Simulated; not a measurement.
## Varying the input for TiPd

All trials start from this input:

```yaml
crystal:
  lattice:
    - [3.18, 0.0, 0.0]
    - [0.0, 3.18, 0.0]
    - [0.0, 0.0, 3.18]
  atoms:
    - { symbol: Ti, position: [0.5, 0.5, 0.5] }
    - { symbol: Pd, position: [0.0, 0.0, 0.0] }
basis:
  ecutwfc: 420
kpoints:
  mp_grid: { grid: [4, 4, 4] }
hamiltonian:
  xc: pbe
scf:
  occupations: { method: gaussian, width: 0.1 }
output:
  forces: true
  stress: true
  eigenvalues: true
```

Command:

```bash
dft run input.yaml --threads 1 --pin off --max-ram 1331MiB --backend cpu --events-out ev --progress --plain --runs-dir out
```

The run converges in 6 SCF iterations on 10 irreducible k-points: pressure -0.82 GPa, no gap.

Settings here are deliberately varied, not converged. Each trial's input is given as a difference from the reference's; energies are extrapolated to zero smearing where there is one, and pressure is positive in compression.

Problem. Trial 1:

```diff
 kpoints:
-  mp_grid: { grid: [4, 4, 4] }
+  mp_grid: { grid: [2, 2, 3], shift: [0.25, 0.25, 0.25] }
 scf:
+  eigensolver: { mixed_precision: false }
+  max_iter: 76
 output:
+  dos: {}
```

What does the program give?

Solution. The run converges in 7 SCF iterations on 9 irreducible k-points: energy 101 meV per atom above the reference, pressure -0.35 GPa, no gap. It warns that the mesh lowers the symmetry.

Problem. Trial 2 (volume scaled):

```diff
 crystal:
   lattice:
-    - [3.18, 0.0, 0.0]
-    - [0.0, 3.18, 0.0]
-    - [0.0, 0.0, 3.18]
+    - [3.170431236, 0.0, 0.0]
+    - [0.0, 3.170431236, 0.0]
+    - [0.0, 0.0, 3.170431236]
 scf:
-  occupations: { method: gaussian, width: 0.1 }
+  occupations: { method: cold, width: 0.019 }
 output:
+  optics: { e_range: [0, 10], sigma: 0.2 }
```

What happens?

Solution. The run converges in 8 SCF iterations on 10 irreducible k-points: energy 1.98 meV per atom above the reference, pressure 0.76 GPa, no gap. It warns that optics were asked on partly filled bands.

Problem. Trial 3:

```diff
 basis:
-  ecutwfc: 420
+  ecutwfc: "23 Ha"
 hamiltonian:
-  xc: pbe
+  xc: pbesol
+  hubbard: { sites: [{ species: Pd, l: d, u_eff: 7.3 }] }
+  dispersion: d3bjatm
 scf:
+  max_iter: 60
+  self_checks: high
```

What does the program give?

Solution. The run converges in 10 SCF iterations on 10 irreducible k-points: pressure -6.59 GPa, no gap. It warns that the count of filled bands differs between k-points. Under a U the state reached may not be the lowest.

Problem. Trial 4:

```diff
 basis:
-  ecutwfc: 420
+  ecutwfc: "19 Ha"
 scf:
+  lower_state_search: "off"
+  max_iter: 300
```

How does this run end?

Solution. The run converges in 6 SCF iterations on 10 irreducible k-points: energy 1.65 meV per atom below the reference, pressure -0.84 GPa, no gap.

Problem. Trial 5:

```diff
 basis:
+  ecutrho_ratio: 6
+  xc_grid: 1
 kpoints:
-  mp_grid: { grid: [4, 4, 4] }
+  mp_grid: { grid: [1, 3, 2] }
+  band_path: { path: [[0, 0, 0], [0.5, 0, 0], [0.5, 0.5, 0.5]], npoints: 4 }
 hamiltonian:
-  xc: pbe
+  xc: pbesol
+  hubbard: { sites: [{ species: Ti, l: d, u: 6.7, j: 0.85 }] }
 scf:
+  lower_state_search: "off"
```

How does this run end?

Solution. The run converges in 18 SCF iterations on 4 irreducible k-points: pressure -0.80 GPa, no gap. It warns that the count of filled bands differs between k-points; that the mesh lowers the symmetry.

Problem. Trial 6:

```diff
 basis:
-  ecutwfc: 420
+  ecutwfc: 500
 kpoints:
-  mp_grid: { grid: [4, 4, 4] }
+  mp_grid: { grid: [1, 3, 4] }
+  band_path: { path: [VBM, CBM], npoints: 5 }
 scf:
-  occupations: { method: gaussian, width: 0.1 }
+  occupations: { method: tetrahedron_uncorrected }
+  lower_state_search: standard
```

How does this run end?

Solution. The run converges in 8 SCF iterations on 6 irreducible k-points: energy 565 meV per atom below the reference, pressure -2.35 GPa, no gap. It warns that the printed bands weren't solved further after the SCF; that the mesh lowers the symmetry.

Problem. Trial 7:

```diff
 kpoints:
-  mp_grid: { grid: [4, 4, 4] }
+  mp_grid: { kspacing: 0.68 }
+  band_path: { path: [VBM, CBM], npoints: 5 }
 scf:
-  occupations: { method: gaussian, width: 0.1 }
+  occupations: { method: fermi_dirac, width: "0.02 Ry" }
```

How does this run end?

Solution. The run converges in 7 SCF iterations on 4 irreducible k-points: energy 24.4 meV per atom above the reference (the smearing is far too wide for the extrapolation to zero width), pressure 0.44 GPa, no gap.

Time and hardware: 8 timed runs behind this (inputs of 2 atoms) took 1.7 to 25 s of wall time each (median 4.9 s), on one thread (processor not recorded). Of these: PBE single point (6 runs), 1.7 to 25 s each; PBEsol+U single point, 4.4 s. This isn't a like-for-like benchmark. The program was a development build.
